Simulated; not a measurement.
## Equilibrium volume of SnAs by functional

```cif
data_structure
_symmetry_space_group_name_H-M 'P 1'
_symmetry_Int_Tables_number 1
_cell_length_a 4.0685
_cell_length_b 4.0685
_cell_length_c 4.0685
_cell_angle_alpha 60.000
_cell_angle_beta 60.000
_cell_angle_gamma 60.000
_cell_volume 47.62
loop_
_atom_site_label
_atom_site_type_symbol
_atom_site_fract_x
_atom_site_fract_y
_atom_site_fract_z
_atom_site_occupancy
Sn1 Sn 0.50000 0.50000 0.50000 1
As1 As 0.00000 0.00000 0.00000 1
```

The runs use the primitive cell with vectors (0.000, 2.877, 2.877), (2.877, 0.000, 2.877), (2.877, 2.877, 0.000) Å, to which the k mesh refers.

The cell is the one relaxed in the Materials Project (mp-2182), not relaxed further here; entries there can be hypothetical.

No spin–orbit coupling, which matters for the heavy atoms here.

All-electron LAPW, scalar-relativistic.

The runs use a Γ-centred 11×11×11 k mesh, Fermi–Dirac smearing of 0.03 eV, basis error target 1 meV/atom, no spin polarisation.

With PBE, a Birch–Murnaghan fit over five volumes gives V0 = 24.43 Å³/atom, B0 = 63.6 GPa and B0′ = 4.76. At the listed cell (23.81 Å³/atom) the functionals give these pressures:

```
functional  P (GPa)
       PBE     1.75
       LDA    -3.10
    PBEsol    -1.51
    r²SCAN    -0.15
```

Question: Taking the stiffness at this cell, B = B0 + B0′P = 71.9 GPa, to hold for all functionals, estimate each one's zero-pressure volume for this shape.

Answer: Murnaghan's form from the cell, V0 = V (1 − B0′P/B)^(−1/B0′), gives LDA 22.89, PBEsol 23.34, r²SCAN 23.76 Å³/atom, against 24.43 for PBE; in length, LDA -2.1 %, PBEsol -1.5 %, r²SCAN -0.9 % from PBE. Each functional's own stiffness differs, by 20 to 30 % at times, and the shifts of volume are uncertain by as much.

Question: A second LDA run at V/V(cell) = 0.96 gives -0.28 GPa. Use both LDA points to improve its estimate.

Answer: The mean modulus over that step is −ΔP/Δln V = 69 GPa. A Murnaghan curve with the same B0′ through both points has B0 = 77 GPa and V0 = 22.78 Å³/atom, which replaces the first estimate of 22.89.

Run times: 9 timed runs behind this (inputs of 2 atoms) took 13 to 38 s of wall time each (median 21 s), on one thread (processor not recorded). The program was a development build.
